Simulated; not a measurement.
Relaxed (110) slab cut from SnS (space group Fm-3m (No. 225)); the slab's formula is SnS, its outer planes SnS (top) and SnS (bottom):

```
CELL_PARAMETERS angstrom
4.05837 0.00000 0.00000
0.00000 5.73941 0.00000
0.00000 0.00000 25.14593
ATOMIC_POSITIONS crystal
Sn 0.50000 0.00000 0.29011
S 0.50000 0.50000 0.30256
Sn 0.00000 0.50000 0.36982
S 0.00000 0.00000 0.35731
Sn 0.50000 0.00000 0.45972
S 0.50000 0.50000 0.47172
Sn 0.00000 0.50000 0.54030
S 0.00000 0.00000 0.52829
Sn 0.50000 0.00000 0.63017
S 0.50000 0.50000 0.64268
Sn 0.00000 0.50000 0.70989
S 0.00000 0.00000 0.69742
```

All numbers below come from an electronic-structure code, DFT PBEsol, scalar-relativistic, plane waves, PAW. Cutoff 420 eV; k points 7×5×1 on the computed 12-atom cell (Γ-centred); Gaussian smearing, width 0.05 eV; no spin polarisation. A dipole correction removes the field between periodic images along c.

The potential is the smooth part; its values at the atoms depend on the PAW datasets.

Question: How does the plane-averaged electrostatic potential energy of an electron run along c, counted from the top of the valence band?

Answer: z (Å), V (eV) and a bar:
```
     2.51       4.37 ##############################
     2.79       4.37 ##############################
     3.07       4.37 ##############################
     3.35       4.36 ##############################
     3.63       4.36 ##############################
     3.91       4.36 ##############################
     4.19       4.36 ##############################
     4.47       4.35 ##############################
     4.75       4.34 ##############################
     5.03       4.30 ##############################
     5.31       4.23 ##############################
     5.59       4.07 #############################
     5.87       3.73 ############################
     6.15       3.02 ##########################
     6.43       1.46 ####################
     6.71      -0.25 ###############
     6.98      -1.50 ##########
     7.26      -2.62 #######
     7.54      -3.77 ###
     7.82      -4.62
     8.10      -3.93 ##
     8.38      -3.48 ####
     8.66      -4.56
     8.94      -4.26 #
     9.22      -3.13 #####
     9.50      -2.12 ########
     9.78      -1.05 ############
    10.06       0.15 ################
    10.34       1.38 ####################
    10.62       1.05 ###################
    10.90      -0.35 ##############
    11.18      -1.50 ##########
    11.46      -2.54 #######
    11.73      -3.54 ####
    12.01      -4.51
    12.29      -4.11 ##
    12.57      -3.01 #####
    12.85      -4.11 ##
    13.13      -4.51
    13.41      -3.54 ####
    13.69      -2.54 #######
    13.97      -1.51 ##########
    14.25      -0.35 ##############
    14.53       1.04 ###################
    14.81       1.37 ####################
    15.09       0.15 ################
    15.37      -1.05 ############
    15.65      -2.12 ########
    15.93      -3.13 #####
    16.21      -4.26 #
    16.48      -4.56
    16.76      -3.49 ####
    17.04      -3.93 ##
    17.32      -4.63
    17.60      -3.77 ###
    17.88      -2.62 #######
    18.16      -1.50 ##########
    18.44      -0.25 ###############
    18.72       1.46 ####################
    19.00       3.02 ##########################
    19.28       3.73 ############################
    19.56       4.07 #############################
    19.84       4.23 ##############################
    20.12       4.30 ##############################
    20.40       4.33 ##############################
    20.68       4.35 ##############################
    20.95       4.36 ##############################
    21.23       4.36 ##############################
    21.51       4.36 ##############################
    21.79       4.36 ##############################
    22.07       4.36 ##############################
    22.35       4.36 ##############################
    22.63       4.36 ##############################
```

The vacuum level lies 4.36 eV above the top of the valence band.

The reference crystal is the rock-salt form of SnS, which isn't its usual structure.

Cost: 1 run of about 9.4 core-minutes, on Arm Neoverse V1 (shared hosts).